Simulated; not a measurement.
Crystal: TiClO.

```
Ti Cl O
1.0
     3.38000    0.00000    0.00000
     0.00000    3.79000    0.00000
     0.00000    0.00000    8.03000
Ti Cl O
2 2 2
Direct
  0.50000 0.00000 0.87800
  0.00000 0.50000 0.12200
  0.00000 0.00000 0.68000
  0.50000 0.50000 0.32000
  0.00000 0.00000 0.06500
  0.50000 0.50000 0.93500
```

Base run:

```yaml
Program: an electronic-structure code
Functional: LDA
Potentials_or_basis: all-electron LAPW, scalar-relativistic
Cutoff: 376 eV (chosen from the basis error)
Basis_error_allowed: 0.002 eV/atom
k_mesh: 8 × 7 × 4
Occupations: fermi-dirac, width 0.05 eV
Spin: no spin polarisation
```

Its results: pressure -5.3 GPa; largest force 1.932 eV/Å.

**Question.** The run is repeated on the same cell with these changes: functional from LDA to PBEsol. What comes out?

**Answer.** Pressure -1.8 GPa; largest force 1.839 eV/Å.

PBEsol binds less tightly than LDA, so the same cell stands under more pressure.

Caveats: the cell's inner coordinates are idealised or old, which leaves forces on the atoms; this functional lacks dispersion, which binds the layers, so the pressure and a relaxed spacing across them are unreliable (some runs).

Wall-clock times with 6 atoms in the input: LDA band structure, 42 s; PBEsol band structure, 50 s. They ran on 4 threads of Arm Neoverse V2. The times give a sense of scale, and aren't a controlled comparison. The hosts were shared with other jobs. The program was a development build.
